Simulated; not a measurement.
A relaxation computed with an electronic-structure code, from input to last step.

```yaml
crystal:
  lattice:
    - [3.677, 0.0, 0.0]
    - [0.0, 3.897, 0.0]
    - [0.0, 0.0, 6.217]
  atoms:
    - { symbol: Ta, position: [0.5, 0.0, 0.5] }
    - { symbol: Ta, position: [0.0, 0.0, 0.0] }
    - { symbol: O, position: [0.0, 0.0, 0.319] }
    - { symbol: O, position: [0.0, 0.0, 0.681] }
    - { symbol: O, position: [0.5, 0.5, 0.5] }
    - { symbol: O, position: [0.5, 0.0, 0.0] }
    - { symbol: O, position: [0.0, 0.5, 0.0] }
basis:
  ecutwfc: 420
kpoints:
  mp_grid: { grid: [10, 10, 6] }
hamiltonian:
  xc: pbe
scf:
  occupations: { method: gaussian, width: 0.02 }
output:
  forces: true
  stress: true
  eigenvalues: true
relax:
  adjacent_minimum: "off"
  f_tol: 0.01
  max_steps: 40
```

```bash
dft run input.yaml --threads 2 --pin off --max-ram 5120MiB --backend cpu --events-out ev --progress --plain --runs-dir out
```

All numbers below come from DFT PBE, scalar-relativistic, plane waves, PAW.

Of 4 frames 3 are shown, positions in Å and forces in eV/Å; the SCF threshold varies from step to step.

```xyz
7
Lattice="3.6770 0.0000 0.0000 0.0000 3.8970 0.0000 0.0000 0.0000 6.2170" Properties=species:S:1:pos:R:3:forces:R:3 pbc="T T T" step=1 free_energy_over_end_meV_per_atom=2.29
Ta    1.8385    0.0000    3.1085    0.0000    0.0000    0.0000
Ta    0.0000    0.0000    0.0000    0.0000    0.0000    0.0000
O     0.0000    0.0000    1.9832    0.0000    0.0000    0.8546
O     0.0000    0.0000    4.2338    0.0000    0.0000   -0.8546
O     1.8385    1.9485    3.1085    0.0000    0.0000    0.0000
O     1.8385    0.0000    0.0000    0.0000    0.0000    0.0000
O     0.0000    1.9485    0.0000    0.0000    0.0000    0.0000
7
Lattice="3.6770 0.0000 0.0000 0.0000 3.8970 0.0000 0.0000 0.0000 6.2170" Properties=species:S:1:pos:R:3:forces:R:3 pbc="T T T" step=2 free_energy_over_end_meV_per_atom=0.17
Ta    1.8385    0.0000    3.1085    0.0000    0.0000    0.0000
Ta    0.0000    0.0000    0.0000    0.0000    0.0000    0.0000
O     0.0000    0.0000    2.0072    0.0000    0.0000   -0.2328
O     0.0000    0.0000    4.2098    0.0000    0.0000    0.2328
O     1.8385    1.9485    3.1085    0.0000    0.0000    0.0000
O     1.8385    0.0000    0.0000    0.0000    0.0000    0.0000
O     0.0000    1.9485    0.0000    0.0000    0.0000    0.0000
7
Lattice="3.6770 0.0000 0.0000 0.0000 3.8970 0.0000 0.0000 0.0000 6.2170" Properties=species:S:1:pos:R:3:forces:R:3 pbc="T T T" step=4 free_energy_over_end_meV_per_atom=0.00
Ta    1.8385    0.0000    3.1085    0.0000    0.0000    0.0000
Ta    0.0000    0.0000    0.0000    0.0000    0.0000    0.0000
O     0.0000    0.0000    2.0020    0.0000    0.0000    0.0014
O     0.0000    0.0000    4.2150    0.0000    0.0000   -0.0014
O     1.8385    1.9485    3.1085    0.0000    0.0000    0.0000
O     1.8385    0.0000    0.0000    0.0000    0.0000    0.0000
O     0.0000    1.9485    0.0000    0.0000    0.0000    0.0000
```

Time: 39 s on 2 threads of Arm Neoverse V2, with other jobs on the host, peak memory 0.58 GiB.

Spin–orbit coupling is left out, which can shift energies with elements as heavy as these.